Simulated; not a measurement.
An input (plane waves, PAW) for GdTiGe that has something wrong with it:

```yaml
crystal:
  lattice:
    - [4.0494694204, 0.0, 0.0]
    - [0.0, 4.0494694204, 0.0]
    - [0.0, 0.0, 7.849599946]
  atoms:
    - { symbol: Gd, position: [0.5, 0.0, 0.6482265136], spin: 7.0 }
    - { symbol: Gd, position: [0.0, 0.5, 0.3517734864], spin: 7.0 }
    - { symbol: Ti, position: [0.0, 0.0, 0.0] }
    - { symbol: Ti, position: [0.5, 0.5, 0.0] }
    - { symbol: Ge, position: [0.5, 0.0, 0.2354678262] }
    - { symbol: Ge, position: [0.0, 0.5, 0.7645321738] }
basis:
  ecutwfc: 500
  ecutrho_ratio: 4
kpoints:
  mp_grid: { grid: [8, 8, 4] }
hamiltonian:
  xc: r2scan
  hubbard: { sites: [{ species: Ge, l: g, u_eff: 30.0 }] }
scf:
  occupations: { method: gaussian, width: 0.05 }
  max_iter: 60
output:
  forces: true
  stress: true
magnetization:
  spin_polarized: true
```

Launched as:
```sh
dft run input.yaml --threads 4 --pin off --max-ram 8192MiB --backend cpu --events-out ev --progress --plain --runs-dir out
```

Q: What is wrong with it?

A: A U on a shell that isn't there. Against the sound input: hamiltonian.hubbard: {"sites": [{"species": "Ge", "l": "g", "u_eff": 30.0}]} (the cap on iterations is only a precaution).

What the program printed:

```
Error: YAML parse error: error: line 20 column 12: hamiltonian.hubbard: unknown variant `g`, expected one of `s`, `p`, `d`, `f`
  --> <input>:20:12
   |
```

The input was refused before any iteration. Run time: 0.12 s on 4 threads of AMD EPYC (Zen 3), on a shared host, peak memory 0.027 GiB. The run before the change (r²SCAN, 500 eV, 8×8×4 mesh) gave:

| run | P (GPa) | gap on the mesh (eV) | cell moment (μB) | largest force component (eV/Å) |
| --- | --- | --- | --- | --- |
| sound | 0.0 | metal | 13.17 | 0.008 |

The two runs also differ in their start: the sound one had the moments 7.98, 7.98, 0.00, 0.00, 0.00, 0.00 μB typed, and went on from the state of an earlier run.

The chain of runs began from a cell as deposited in COD, expanded in volume.

Of that run: Without a U the 4f levels of Gd lie too near the Fermi level, so their share of the states there, and what hangs on it, is overstated. The run wasn't fully tested for a lower electronic state. Only parallel moments were tried, so the real magnetic order may be another.
